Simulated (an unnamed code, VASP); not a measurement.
# One calculation of TiC, two programs

File INCAR:

```
SYSTEM = TiC
PREC     = Accurate       ! precision mode
ENCUT    = 600            ! plane-wave cutoff, eV
EDIFF    = 1E-7           ! SCF threshold, eV
ISMEAR   = 0              ! smearing method
SIGMA    = 0.1            ! smearing width, eV
LREAL    = .False.        ! projectors in reciprocal space
LASPH    = .True.         ! aspherical terms in the spheres
NELM     = 100            ! most SCF steps
ALGO     = Normal         ! electronic algorithm
ISIF     = 3              ! what is computed and relaxed
LWAVE    = .False.        ! write WAVECAR
LCHARG   = .False.        ! write CHGCAR
GGA      = PE             ! functional
IBRION   = 2              ! ionic algorithm
NSW      = 100            ! ionic steps
EDIFFG   = -0.005         ! ionic threshold
```

File KPOINTS:

```
Automatic mesh
0
Gamma
  16 16 16
  0 0 0
```

The input POSCAR:

```
TiC
1.0
    0.0000000000      2.1640000000      2.1640000000
    2.1640000000      0.0000000000      2.1640000000
    2.1640000000      2.1640000000      0.0000000000
Ti C
1 1
Direct
    0.0000000000      0.0000000000      0.0000000000
    0.5000000000      0.5000000000      0.5000000000
```

Input for the unnamed code:

```yaml
crystal:
  lattice:
    - [0.0, 2.164, 2.164]
    - [2.164, 0.0, 2.164]
    - [2.164, 2.164, 0.0]
  atoms:
    - { symbol: Ti, position: [0.0, 0.0, 0.0] }
    - { symbol: C, position: [0.5, 0.5, 0.5] }
basis:
  ecutwfc: 420
kpoints:
  mp_grid: { grid: [16, 16, 16] }
hamiltonian:
  xc: pbe
scf:
  occupations: { method: gaussian, width: 0.1 }
output:
  forces: true
  stress: true
  eigenvalues: true
relax:
  adjacent_minimum: "off"
  f_tol: 0.005
  max_steps: 80
  cell: { stress_tol: 0.05 }
```

Alike in both runs: task relaxation of cell and atoms; functional PBE; k mesh 16 × 16 × 16; occupations gaussian, width 0.1 eV; no spin polarisation.

```csv
,VASP,unnamed code
version,VASP 6.6.1,unnamed code
potentials or method,"VASP PAW PBE potentials, release 64 (Ti_sv, C)","scalar-relativistic, plane waves, PAW"
plane-wave cutoff (eV),600,420
valence electrons in the cell,16,16
```

```csv
,VASP,unnamed code,unnamed code less VASP
"gap on the k mesh at the Fermi level, each at its own relaxed structure (eV)",none,none,-
relaxed volume (Å³/atom),10.17,10.17,-0.005
relaxed cell length with the largest relative difference (Å),3.064,3.064,-0.0005
```

A gap of «none» marks a metal or a gap that the smearing closes.

PBE usually gives volumes a little too large and moduli too small. Zero-point motion and thermal expansion aren't in these numbers.

How long it took:

|  | unnamed code | VASP |
| --- | --- | --- |
| wall time | 17 s | not given |
| run on | 4 threads | 1 core |
| processor | AMD EPYC (Zen 3) | AMD EPYC 7R13 |
| launch command | `dft run input.yaml --threads 4 --pin off --max-ram 12288MiB --backend cpu --events-out ev --progress --plain --runs-dir out` | `mpirun -np 1 vasp_std > vasp.out` |

Each time is that of a single run on a host shared with other jobs, which can slow it. The unnamed code's time covers its whole relaxation, of 4 steps. The unnamed code was a development build. These times show the scale of the cost.
